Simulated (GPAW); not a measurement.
Crystal: CdSe (Cadmoselite).

```xyz
4
Lattice="4.3000 0.0000 0.0000 -2.1500 3.7239 0.0000 0.0000 0.0000 7.0200" Properties=species:S:1:pos:R:3 pbc="T T T"
Cd    2.1500    1.2413    3.5100
Cd    0.0000    2.4826    0.0000
Se    2.1500    1.2413    6.2127
Se    0.0000    2.4826    2.7027
```

- Program: GPAW 26.7.0
- Task: relaxation of cell and atoms
- Functional: PBEsol
- Dispersion: D3(BJ)
- Potentials or basis: PAW data sets generated in the run's folder for this functional
- Cutoff: 600 eV
- Basis: pw
- k mesh: 5 × 5 × 3
- Occupations: fermi-dirac, width 0.05 eV
- Spin: no spin polarisation

At the start: pressure -1.7 GPa; volume 28.10 Å³/atom.

Problem. How do energy, volume and symmetry change on relaxing?

Solution. Over 9 steps the energy falls by 9.9 meV/atom and the volume is 27.16 Å³/atom (-3.3 %); space group P6_3mc (No. 186, to 0.05 Å).

The path:
```tsv
step	energy change (eV)	largest force (eV/Å)	pressure (GPa)	volume (Å³)
1	0.0000	0.2696	-1.68	112.41
2	-0.0084	0.2387	-1.55	112.05
3	-0.0357	0.1313	-0.10	108.93
4	-0.0382	0.0189	-0.44	109.54
5	-0.0386	0.0228	-0.35	109.38
6	-0.0396	0.0095	0.00	108.69
7	-0.0397	0.0041	0.04	108.63
8	-0.0397	0.0112	0.03	108.64
9	-0.0397	0.0155	0.02	108.65
```

Final structure:
```
CELL_PARAMETERS angstrom
4.25875 0.00000 0.00000
-2.12937 3.68818 0.00000
0.00000 0.00000 6.91740
ATOMIC_POSITIONS crystal
Cd 0.66667 0.33333 0.50399
Cd 0.33333 0.66667 0.00399
Se 0.66667 0.33333 0.88101
Se 0.33333 0.66667 0.38101
```

Caveat: the real-space grid changes only in steps as the cell moves.

A run of the PBEsol+D3(BJ) cell relaxation behind this (4 atoms in its input) needed 1.8 min (wall time) on one thread of Intel Xeon 6975P-C (Granite Rapids). The host was shared, so the time is rough.
